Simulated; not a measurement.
# O (C2/m): notebook, part 2 of 2

The steps go on from the part before.

### 3 Relaxation of cell and atoms, PBEsol, target pressure 5 GPa, at which the enthalpy is minimised

The input, input.yaml:

```yaml
crystal:
  lattice:
    - [2.8514028533, -1.66241594, 0.0]
    - [2.8514028533, 1.66241594, 0.0]
    - [-2.3944914034, 0.0, 3.6470501824]
  atoms:
    - { symbol: O, position: [0.97454617, 0.97454617, 0.84442598] }
    - { symbol: O, position: [0.02545383, 0.02545383, 0.15557402] }
hamiltonian:
  xc: pbesol
  pseudopotentials: { kind: paw }
kpoints:
  mp_grid: { grid: [10, 10, 7] }
scf:
  occupations: { method: fermi_dirac, width: 0.05 }
output:
  forces: true
  stress: true
  eigenvalues: true
  write_density: true
  write_potential: true
  elf: true
  volumetric_format: npy
relax:
  f_tol: 0.01
  max_steps: 40
  cell: { stress_tol: 0.05, p_target: 5.0 }
```

Potentials or basis: built-in PAW.

Started as:

```bash
$ dft run input.yaml --threads 2 --pin off --max-ram 5632MiB --backend cpu --events-out ev --progress --plain --runs-dir out
```

Output:

```text
Warning: RAYON_NUM_THREADS=2 ignored (pool sized by the plan → 2); use --threads N
Engine: dft, x86_64-unknown-linux-gnu
Pseudopotentials: kind: paw
Pseudopotential: O, paw, valence charge 6, recommended cutoff 420 eV (normal), O.paw
Functional definition: PBEsol
  exchange = pbesol_x
  correlation = pbesol_c
Crystal: 2 atoms, lattice volume = 34.576 Å³
Basis set: ecut = 420 eV, 687 PW (Γ), exchange–correlation on 48×48×60 points (8 copies of the dense FFT grid, shifted against one another)
Bands: 10, of which v1, the nominal top of the filled ones, is band 6 counted from 1 (5 counted from 0)
Symmetry: 4 space group operations
Space group: C2/m (ITA 12), of the structure as read, at distance tolerance 3.3e-5 Å
k-points: 196 of 700
Non-local potential: O, projectors of the file, l = 0: 2, l = 1: 2, l = 2: 1
PAW form: soft (Blöchl's): semilocal exchange-correlation on the pseudo side does not see the compensation charge
PAW frozen core: O, regenerated for the run's functional, and the local potential with it (the file was generated under x = pbe(κ = 0.804, μ = 0.2195149727645171), c = pbe(β = 0.06672455060314922))
PAW one-centre angular grid: O, 110 points (default); XC on 64 Gauss nodes
Initial density: superposition of atomic densities (neutral atoms: chi_scale 0, normalization atom), corrected by the library's trained network
Initial wavefunctions: pseudopotential atomic-orbital guess
Functional: x = pbesol(κ = 0.804, μ = 0.12345679012345678), c = pbesol(β = 0.046)
SCF iter   1: F=—  HF=-1115.799946 eV  |F-HF|=—  |Δ(HF+E_count)|=         —  Δρ=1.15e-2  dr2=3.01e-2  ethr=1.77e-3  ⟨swp⟩=5.3  Hψ=11663  notcnv=0
preconditioner: auto → LDOS  [metal: Δε(μ)=0.006 eV  Ē_g=14.701 eV  σ=0.050 eV  W_gap=0.03  n_scr=4 (ndim 8)  ℏωp=20.0 eV  f_vac=0.231  D(μ)=6.20/eV (n_scr^D=96)  β→1.0]
SCF iter   2: F=—  HF=-1115.794287 eV  |F-HF|=—  |Δ(HF+E_count)|=   5.66e-3  Δρ=1.23e-2  dr2=1.50e-2  ethr=2.51e-4  ⟨swp⟩=3.0  Hψ=5314  notcnv=0
SCF iter   3: F=—  HF=-1115.794582 eV  |F-HF|=—  |Δ(HF+E_count)|=   2.94e-4  Δρ=1.09e-2  dr2=1.14e-2  ethr=1.25e-4  ⟨swp⟩=2.0  Hψ=2548  notcnv=0
SCF iter   4: F=—  HF=-1115.792867 eV  |F-HF|=—  |Δ(HF+E_count)|=   1.72e-3  Δρ=1.16e-3  dr2=4.88e-4  ethr=9.51e-5  ⟨swp⟩=2.0  Hψ=2361  notcnv=0
SCF iter   5: F=—  HF=-1115.792975 eV  |F-HF|=—  |Δ(HF+E_count)|=   1.08e-4  Δρ=1.69e-4  dr2=4.66e-6  ethr=4.06e-6  ⟨swp⟩=2.3  Hψ=3252  notcnv=0
SCF iter   6: F=—  HF=-1115.792988 eV  |F-HF|=—  |Δ(HF+E_count)|=   1.30e-5  Δρ=2.83e-5  dr2=2.08e-7  ethr=3.88e-8  ⟨swp⟩=2.1  Hψ=2875  notcnv=0
SCF iter   7: F=-1115.792988 eV  HF=-1115.792988 eV  |F-HF|=8.34e-9  |Δ(HF+E_count)|=   3.41e-7  Δρ=8.34e-6  dr2=1.26e-8  ethr=8.33e-10  ⟨swp⟩=8.4  Hψ=13108  notcnv=0
SCF 1 converged in 7 iterations: F = -1115.792988 eV  dr2 = 1.26e-8
relax step   1: F+E_penalty+E_count = -1115.79298789 eV  Δ(F+E_penalty+E_count) = +0.000e0 eV  max|allowed force component| = 7.144e-1 eV/Å  Δτ_max = 0.0000 Å  P = -3.727 GPa  Ω = 34.576 Å³  (7 SCF iters, dr2 threshold 1.00e-7 eV, accepted)
Crystal: 2 atoms, lattice volume = 30.667 Å³
Basis set: ecut = 420 eV, 597 PW (Γ), exchange–correlation on 48×48×60 points (8 copies of the dense FFT grid, shifted against one another)
[... 236 lines left out ...]
SCF converged after 3 iterations
Free energy (F): -1116.538490 eV
Harris-Foulkes:  -1116.538490 eV  (|F-HF|=1.14e-12)
Internal energy: -1116.531379 eV  (E = F + TS)
E sigma→0 (E₀):  -1116.534935 eV
Entropy (-TS):   -0.007111 eV (-3.555 meV/atom)
Fermi energy:    4.854017 eV
--- Per-component energies (eV) ---
  E_band       = -72.903852
  E_kinetic    = 343.007509
  E_local      = -755.682815  (includes V_loc(G=0)·N_el)
  E_nonlocal   = 97.305474
  E_hartree    = 246.940143
  E_xc         = -142.428655
  E_vxc        = -182.546649  (∫ρ·V_xc dr)
  E_paw        = -302.473903  (= ΣΔE_a)
  E_vpaw       = -68.872358  (= ΣTr[D̂ρ^β])
  E_aug_tail   = 0.004668  (compensation charges beyond the density's cutoff)
  E_ewald      = -603.274376
  E_core_change = 0.070576  (= ΣΔE_core)
  E_smearing   = -0.007111  (= −TS)
  E_closure    = -0.000000  (closes the sum)
  Σ components = -1116.538490   (vs F -1116.538490, Δ=0.00e0)
--- Forces (eV/Å), atoms counted from 1 ---
  atom   1  O     -0.00012979     0.00000000    -0.00072771
  atom   2  O      0.00012979    -0.00000000     0.00072771
  max |Σ_I F_I| component: 0.00e0 eV/Å
--- Stress (GPa, compression-positive) ---
        4.990396      -0.000000       0.019573
       -0.000000       5.007930      -0.000000
        0.019571      -0.000000       4.994607
  P = ⅓ Tr σ = 4.9976 GPa (49.976 kbar)
--- Band table (eV; the first three rows and the last of 196) ---
  k-point 0: bands = ["-23.4981", "-10.3358", "-4.9233", "-0.0984", "-0.0967", "6.4620", "6.4643", "15.7661", "16.5463", "17.8698"]
  k-point 1: bands = ["-23.4850", "-10.5613", "-4.5435", "-0.1043", "-0.1031", "6.4781", "6.4794", "14.3617", "16.9031", "18.4892"]
  k-point 2: bands = ["-23.4554", "-10.9968", "-3.7327", "-0.1182", "-0.1178", "6.5134", "6.5144", "12.6199", "16.8784", "19.3110"]
  k-point 195: bands = ["-22.1029", "-8.7467", "-5.4278", "-2.7169", "-1.1294", "2.4715", "5.5850", "15.3188", "19.4128", "20.0261"]
--- Relaxed structure (19 steps of the walk, 19 accepted, 4 SCFs on fresh bases) ---
  F+E_penalty+E_count = -1116.53849035 eV   max|allowed force component| = 7.277e-4 eV/Å   (the final SCF, on the basis selected at the relaxed cell)
  cell:  # Å, volume = 18.2894 Å³
    - [2.072436050234955, -1.1982200601611133, 0.1136114349764496]
    - [2.072436050234955, 1.1982200601611133, 0.1136114349764496]
    - [-1.5950337204953882, -1.1525238384892834e-17, 3.5951451231044422]
  atoms:
    - { symbol: O, position: [0.9450055343277695, 0.9450055343277695, 0.836425935367048] }
    - { symbol: O, position: [0.054994465672230756, 0.05499446567223076, 0.16357406463295204] }
```

v_z.tsv:

```text
# z_ang	v_es[eV]	v_tot[eV]
# format = dft-planar-average/11
# xc	pbesol
# density_cutoff_ev	1680
# datasets	O=:simpson_from_first_knot:soft:shift=-234619
# lattice	2.072436050	-1.198220060	0.113611435
# lattice	2.072436050	1.198220060	0.113611435
# lattice	-1.595033720	-0.000000000	3.595145123
# sites	2
# site	8	2.582799502	0.000000000	3.221799492
# site	8	-0.032961122	0.000000000	0.600568501
0.000000	4.553379e-1	-1.133714e1
0.145670	-6.398616e-1	-1.266470e1
0.291340	-2.883521e0	-1.551381e1
0.437010	-4.590467e0	-1.793708e1
0.582680	-5.168374e0	-1.900087e1
0.728350	-4.342383e0	-1.825383e1
0.874020	-2.307761e0	-1.578268e1
1.019690	5.785184e-1	-1.198992e1
1.165360	3.872146e0	-7.403747e0
1.311030	7.206450e0	-2.546377e0
1.456700	9.128925e0	9.217593e-1
1.602370	9.745305e0	2.933413e0
1.748040	1.011443e1	4.248509e0
1.893710	1.026661e1	4.947684e0
2.039380	1.026661e1	4.947684e0
2.185050	1.011443e1	4.248509e0
2.330720	9.745305e0	2.933413e0
2.476390	9.128925e0	9.217593e-1
2.622060	7.206450e0	-2.546377e0
2.767730	3.872146e0	-7.403747e0
2.913400	5.785184e-1	-1.198992e1
3.059070	-2.307761e0	-1.578268e1
3.204740	-4.342383e0	-1.825383e1
3.350410	-5.168374e0	-1.900087e1
3.496080	-4.590467e0	-1.793708e1
3.641750	-2.883521e0	-1.551381e1
3.787420	-6.398616e-1	-1.266470e1
```

Run time: 19 s. Hardware: 2 threads of Intel Xeon 6975P-C (Granite Rapids), shared host; peak memory 0.43 GiB.

What came out:

| Property | Result |
| --- | --- |
| Free energy | -1116.5385 eV |
| Relaxed volume | 9.14 Å³/atom |
| Relaxed cell | a = 2.397 Å, b = 2.397 Å, c = 3.933 Å, α = 107.90°, β = 107.90°, γ = 60.00° |
| Space group after relaxing (to 0.05 Å) | R-3m (No. 166) |
| Energy change on relaxing (the enthalpy is what falls) | -372.8 meV/atom |
| Ionic steps | 23 |
| Pressure after relaxing | 5.0 GPa |
| Band gap on the k mesh | none (metal or under the smearing width) |

The path:
```csv
step,energy change (eV),largest force (eV/Å),volume (Å³)
1,0.0000,0.8484,34.58
2,-0.1145,0.5787,30.67
3,-0.2497,1.9289,27.26
4,-0.3440,2.5398,24.31
5,-0.5268,0.8706,21.70
6,-0.6628,0.6111,19.55
7,-0.7255,0.4854,17.72
8,-0.7522,0.0219,18.06
9,-0.7729,0.0852,18.78
10,-0.7732,0.0196,18.73
11,-0.7728,0.0172,18.71
12,-0.7728,0.0013,18.71
13,-0.7726,0.0017,18.70
14,-0.7726,0.0011,18.70
15,-0.7570,0.0169,18.70
16,-0.7430,0.0599,18.07
17,-0.7502,0.0017,18.34
18,-0.7506,0.0012,18.36
19,-0.7478,0.0008,18.36
20,-0.7465,0.0006,18.30
21,-0.7459,0.0005,18.30
22,-0.7456,0.0007,18.29
23,-0.7455,0.0007,18.29
```

Final structure:
```
O
1.0
     2.07244   -1.19822    0.11361
     2.07244    1.19822    0.11361
    -1.59503    0.00000    3.59515
O
2
Direct
  0.94501 0.94501 0.83643
  0.05499 0.05499 0.16357
```

Caveat: the volume moved by over 15 %; spin is off for a triplet molecule; the plane-wave basis is chosen anew once the cell has moved, so the energies of steps on either side of that aren't comparable; the pressure holds a Pulay correction of +1.6 GPa for the finite cutoff; the PAW data sets come from PBE, with cores solved anew for the run's functional, which leaves a small shift of forces and pressure.

### 4 Relaxation of cell and atoms, PBEsol, target pressure 10 GPa, at which the enthalpy is minimised

Edit input.yaml of step 3 so:

```diff
@@ -26,2 +26,2 @@
   max_steps: 40
-  cell: { stress_tol: 0.05, p_target: 5.0 }
+  cell: { stress_tol: 0.05, p_target: 10.0 }
```

Potentials or basis: built-in PAW.

Started as:

```bash
$ dft run input.yaml --threads 2 --pin off --max-ram 5632MiB --backend cpu --events-out ev --progress --plain --runs-dir out
```

Output:

```text
Warning: RAYON_NUM_THREADS=2 ignored (pool sized by the plan → 2); use --threads N
[... 6 set-up lines as earlier in the session ...]
Crystal: 2 atoms, lattice volume = 34.576 Å³
Basis set: ecut = 420 eV, 687 PW (Γ), exchange–correlation on 48×48×60 points (8 copies of the dense FFT grid, shifted against one another)
Bands: 10, of which v1, the nominal top of the filled ones, is band 6 counted from 1 (5 counted from 0)
[... 2 set-up lines as earlier in the session ...]
k-points: 196 of 700
[... 2 set-up lines as earlier in the session ...]
[... 264 lines left out ...]
  atom   1  O     -0.00017577     0.00000000     0.00041059
  atom   2  O      0.00017577    -0.00000000    -0.00041059
  max |Σ_I F_I| component: 0.00e0 eV/Å
--- Stress (GPa, compression-positive) ---
        9.981878      -0.000000       0.012258
       -0.000000       9.981808      -0.000000
        0.012258      -0.000000       9.974565
  P = ⅓ Tr σ = 9.9794 GPa (99.794 kbar)
--- Band table (eV; the first three rows and the last of 196) ---
  k-point 0: bands = ["-22.8723", "-9.4703", "-4.4603", "0.8975", "0.8979", "7.4255", "7.4274", "16.8191", "18.1314", "19.7846"]
  k-point 1: bands = ["-22.8524", "-9.8011", "-3.9472", "0.8872", "0.8877", "7.4500", "7.4515", "15.6396", "18.2370", "20.3136"]
  k-point 2: bands = ["-22.8072", "-10.4044", "-2.8980", "0.8628", "0.8638", "7.5018", "7.5023", "13.8502", "18.1515", "21.0255"]
  k-point 195: bands = ["-21.3059", "-7.8396", "-4.8457", "-1.9744", "-0.2069", "3.2204", "6.4601", "16.2703", "20.6742", "21.3742"]
--- Relaxed structure (14 steps of the walk, 14 accepted, 3 SCFs on fresh bases) ---
  F+E_penalty+E_count = -1116.48114335 eV   max|allowed force component| = 4.106e-4 eV/Å   (the final SCF, on the basis selected at the relaxed cell)
  cell:  # Å, volume = 17.0158 Å³
    - [2.039920172230825, -1.1798234494314899, 0.11627703816437072]
    - [2.039920172230825, 1.1798234494314899, 0.1162770381643707]
    - [-1.5643188115703839, -4.46757829810895e-17, 3.4458483428138806]
  atoms:
    - { symbol: O, position: [0.9431412189089747, 0.9431412189089747, 0.8298522242033133] }
    - { symbol: O, position: [0.05685878109102529, 0.05685878109102529, 0.1701477757966866] }
```

Wall time 14 s (2 threads of Intel Xeon 6975P-C (Granite Rapids), shared host); peak memory 0.43 GiB.

What came out:

| Quantity | Value |
| --- | --- |
| Free energy | -1116.4811 eV |
| Relaxed volume | 8.51 Å³/atom |
| Relaxed cell | a = 2.359 Å, b = 2.359 Å, c = 3.784 Å, α = 108.21°, β = 108.21°, γ = 60.01° |
| Space group after relaxing (to 0.05 Å) | R-3m (No. 166) |
| Energy change on relaxing (the enthalpy is what falls) | -344.1 meV/atom |
| Ionic steps | 17 |
| Pressure after relaxing | 10.0 GPa |
| Band gap on the k mesh | none (metal or under the smearing width) |

The path:
| step | energy change (eV) | largest force (eV/Å) | volume (Å³) |
| --- | --- | --- | --- |
| 1 | 0.0000 | 0.8484 | 34.58 |
| 2 | -0.1021 | 0.3766 | 30.37 |
| 3 | -0.2360 | 1.1371 | 26.77 |
| 4 | -0.3211 | 3.2349 | 23.61 |
| 5 | -0.4578 | 1.6544 | 20.89 |
| 6 | -0.5901 | 0.2822 | 18.54 |
| 7 | -0.6478 | 0.1008 | 16.72 |
| 8 | -0.6680 | 0.7710 | 16.61 |
| 9 | -0.7198 | 0.0751 | 17.28 |
| 10 | -0.7201 | 0.0130 | 17.27 |
| 11 | -0.7204 | 0.0018 | 17.28 |
| 12 | -0.7034 | 0.0264 | 17.28 |
| 13 | -0.6912 | 0.0040 | 17.03 |
| 14 | -0.6921 | 0.0012 | 17.04 |
| 15 | -0.6899 | 0.0024 | 17.04 |
| 16 | -0.6884 | 0.0006 | 17.02 |
| 17 | -0.6882 | 0.0004 | 17.02 |

Final structure:
```yaml
crystal:
  lattice:
    - [2.03992, -1.17982, 0.11628]
    - [2.03992, 1.17982, 0.11628]
    - [-1.56432, 0.00000, 3.44585]
  atoms:
    - { symbol: O, position: [0.94314, 0.94314, 0.82985] }
    - { symbol: O, position: [0.05686, 0.05686, 0.17015] }
```

Caveat: the volume moved by over 15 %; spin is off for a triplet molecule; the plane-wave basis is chosen anew once the cell has moved, so the energies of steps on either side of that aren't comparable; the pressure holds a Pulay correction of +1.7 GPa for the finite cutoff; the PAW data sets come from PBE, with cores solved anew for the run's functional, which leaves a small shift of forces and pressure.

### 5 Overview

```csv
cell,target pressure (GPa),gap on the mesh (eV),pressure (GPa)
relaxed to 2 GPa,2,none,2.0
relaxed to 5 GPa,5,none,5.0
relaxed to 10 GPa,10,none,10.0
```

Alike in all rows: task relaxation of cell and atoms; level PBEsol; potentials or basis built-in PAW; no spin polarisation; k mesh 10 × 10 × 7; cutoff (eV) 420; smearing fermi-dirac 0.05 eV.

Caveats: the volume moved by over 15 %; spin is off for a triplet molecule; the plane-wave basis is chosen anew once the cell has moved, so the energies of steps on either side of that aren't comparable; the PAW data sets come from PBE, with cores solved anew for the run's functional, which leaves a small shift of forces and pressure.

Total energies depend on the potentials used, so only differences within one code and one set of settings carry meaning.
